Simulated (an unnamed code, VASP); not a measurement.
NbH2: VASP beside the unnamed code

INCAR

```
PREC = Accurate
ENCUT = 600
EDIFF = 1E-6
ISMEAR = 0
SIGMA = 0.1
LREAL = F
LASPH = T
NELM = 60
ALGO = Fast
ISIF = 3
LWAVE = F
LCHARG = F
GGA = PE
IBRION = 2
NSW = 100
EDIFFG = -0.005
```

Contents of KPOINTS:

```
regular mesh
0
Gamma
  16 16 16
```

Contents of POSCAR:

```
NbH2
1.0
    0.0000000000      2.2815000000      2.2815000000
    2.2815000000      0.0000000000      2.2815000000
    2.2815000000      2.2815000000      0.0000000000
Nb H
1 2
Direct
    0.0000000000      0.0000000000      0.0000000000
    0.2500000000      0.2500000000      0.2500000000
    0.7500000000      0.7500000000      0.7500000000
```

Input for the unnamed code:

```yaml
crystal:
  lattice:
    - [0.0, 2.2815, 2.2815]
    - [2.2815, 0.0, 2.2815]
    - [2.2815, 2.2815, 0.0]
  atoms:
    - { symbol: Nb, position: [0.0, 0.0, 0.0] }
    - { symbol: H, position: [0.25, 0.25, 0.25] }
    - { symbol: H, position: [0.75, 0.75, 0.75] }
basis:
  ecutwfc: 420
kpoints:
  mp_grid: { grid: [16, 16, 16] }
hamiltonian:
  xc: pbe
scf:
  occupations: { method: gaussian, width: 0.1 }
output:
  forces: true
  stress: true
  eigenvalues: true
relax:
  adjacent_minimum: "off"
  f_tol: 0.005
  max_steps: 80
  cell: { stress_tol: 0.05 }
```

Alike in both runs: task relaxation of cell and atoms; functional PBE; k mesh 16 × 16 × 16; occupations gaussian, width 0.1 eV; no spin polarisation.

|  | VASP | unnamed code |
| --- | --- | --- |
| version | VASP 6.6.1 | unnamed code |
| potentials or method | VASP PAW PBE potentials, release 64 (Nb_sv, H) | scalar-relativistic, plane waves, PAW |
| plane-wave cutoff (eV) | 600 | 420 |
| valence electrons in the cell | 15 | 15 |

```tsv
	VASP	unnamed code	unnamed code less VASP
gap on the k mesh at the Fermi level, each at its own relaxed structure (eV)	none	none	-
relaxed volume (Å³/atom)	7.88	7.90	+0.016
relaxed cell length with the largest relative difference (Å)	3.222	3.224	+0.0022
```

A gap of «none» marks a metal or a gap that the smearing closes.

Cost of the runs:

|  | VASP | unnamed code |
| --- | --- | --- |
| wall time | not given | 3.1 s |
| run on | 1 core | 4 threads |
| processor | AMD EPYC 9R45 (Zen 5) | Arm Neoverse V1 |
| launch command | `mpirun -np 1 vasp_std > vasp.out` | `dft run input.yaml --threads 4 --pin off --max-ram 11264MiB --backend cpu --events-out ev --progress --plain --runs-dir out` |

Each time is that of a single run on a host shared with other jobs, which can slow it. The unnamed code's time covers its whole relaxation, of 4 steps. The unnamed code was a development build.
